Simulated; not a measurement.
## Al₄Ni₁₂C (P4/mmm): electronic heat capacity from the density of states

The calculation used DFT PBE, scalar-relativistic, plane waves, PAW.

Plane waves to 420 eV, a k mesh through Γ of 10×10×4 on the computed 17-atom cell and Gaussian smearing (0.10 eV); collinear spin from starting moments 0 0 0 0 0 0 0.17 0.17 0 0 0.16 0 0 0 0.16 0 0 μB.

Relaxed cell: P4/mmm, a = 3.678 Å, b = 3.678 Å, c = 14.072 Å, α = 90.00°, β = 90.00°, γ = 90.00°, 17 atoms in the primitive cell. Whether it is the stable form of this composition wasn't checked.

The density of states at the Fermi level is 12.932 states/eV in the cell of 17 atoms (1 formula unit; both spins, tetrahedra on a 15×15×6 mesh). The run ends with a moment of 0.75 μB a cell (largest on a site 0.16 μB), and the figure is for this state; a paramagnetic sample can have a quite different one.

Question: What Sommerfeld coefficient does this give?

Answer: Per formula unit N(E_F) = 12.932 states/eV. γ = (π²/3) k_B² N(E_F) N_A = 2.357 mJ/(mol K²) per state/eV, so γ = 30.5 mJ/(mol K²), a mole of formula units. This is the bare band result: a measured γ of the same phase and magnetic order is as a rule larger by a factor 1 + λ from phonons and spin fluctuations. N(E_F) at one energy is sensitive to the mesh where the density of states has sharp peaks.

Only this magnetic start was tried.

Cost: 1 run of about 18 core-minutes, on Intel Xeon Platinum 8488C (Sapphire Rapids) (shared hosts).